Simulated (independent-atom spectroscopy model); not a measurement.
**Ba₃In₂O₆: X-ray optical constants**

Material: Ba₃In₂O₆, density 6.427 g/cm³ (from a cell in the Crystallography Open Database). Computed refractive index n = 1 − δ + iβ (Henke tables, independent atoms, no near-edge structure). The attenuation length counts photoabsorption alone, and no critical angle is given where β exceeds 0.3 δ.

Input settings:

```yaml
task: "optics"
elements: ["Ba", "In", "O"]
counts: [3, 2, 6]
density: 6.427   # g/cm^3
photon_energy: [228.0, 277.0, 524.9, 1830.0, 4510.8, 5020.0, 6930.3, 8047.8, 12398.4]   # eV
```

```
hν (eV)          δ          β  attenuation length (μm)  critical angle (°)
    228  9.561e-03  1.679e-03                    0.258                7.92
    277  6.252e-03  1.576e-03                    0.226                6.41
  524.9  1.497e-03  9.897e-04                    0.190                   –
   1830  3.072e-04  8.222e-05                    0.656                1.42
 4510.8  5.029e-05  7.171e-06                     3.05               0.575
   5020  3.997e-05  4.877e-06                     4.03               0.512
 6930.3  2.303e-05  3.552e-06                     4.01               0.389
 8047.8  1.741e-05  2.077e-06                     5.90               0.338
12398.4  7.398e-06  4.220e-07                     18.9               0.220
```

The total electron density is 1.65 per Å³.
